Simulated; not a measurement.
Crystal: LaCu2Ge2.

```xyz
5
Lattice="-2.1104 2.1104 5.0662 2.1104 -2.1104 5.0662 2.1104 2.1104 -5.0662" Properties=species:S:1:pos:R:3 pbc="T T T"
La    0.0000    0.0000    0.0000
Ge    0.0000    0.0000    3.7889
Ge    0.0000    0.0000    6.3435
Cu    0.0000    2.1104    2.5331
Cu    2.1104    0.0000    2.5331
```

The cell comes from a database or a generator and needn't be the stable form of this composition.

| Property | Result |
| --- | --- |
| Program | unnamed code |
| Task | single point |
| Functional | PBE |
| Potentials or basis | built-in PAW |
| Cutoff | 420 eV (not typed: the program's choice for these potentials) |
| k mesh | 9 × 9 × 9 |
| Occupations | fermi-dirac, width 0.05 eV |
| Spin | no spin polarisation |

On this cell: pressure 2.1 GPa; largest force 0.153 eV/Å; band gap on the k mesh none (metal or under the smearing width).

The same run follows on a disturbed copy (atoms moved at random, drawn with an rms of 0.05 Å):

```
La Ge Cu
1.0
    -2.11039    2.11039    5.06617
     2.11039   -2.11039    5.06617
     2.11039    2.11039   -5.06617
La Ge Cu
1 2 2
Direct
  0.00149 0.00148 0.99980
  0.36562 0.37556 0.99450
  0.63892 0.62696 0.00385
  0.74740 0.25764 0.50955
  0.25563 0.75047 0.50461
```

Q: What changes?

A: The energy (extrapolated to zero smearing) moves by +8.2 meV/atom; pressure 2.5 GPa; largest force 0.763 eV/Å; band gap on the k mesh none (metal or under the smearing width).

Forces in eV/Å, atoms in the order of the input:
```
La   0.015  0.018 -0.075
Ge  -0.108  0.218  0.380
Ge   0.400 -0.149 -0.632
Cu  -0.370 -0.179  0.239
Cu   0.064  0.092  0.088
```

Stress tensor (GPa, compression positive):
```
 2.88  0.00 -0.58
 0.00  2.43  0.15
-0.58  0.15  2.07
```

Timing: of two timed runs behind this (PBE single point; inputs of 5 atoms), the shorter took 10 s of wall time and the longer 99 s, on 2 threads of Arm Neoverse V1. Launch command: `dft run input.yaml --threads 2 --pin off --max-ram 5120MiB --backend cpu --events-out ev --progress --plain --runs-dir out`. The hosts were shared, and the program was a development build.
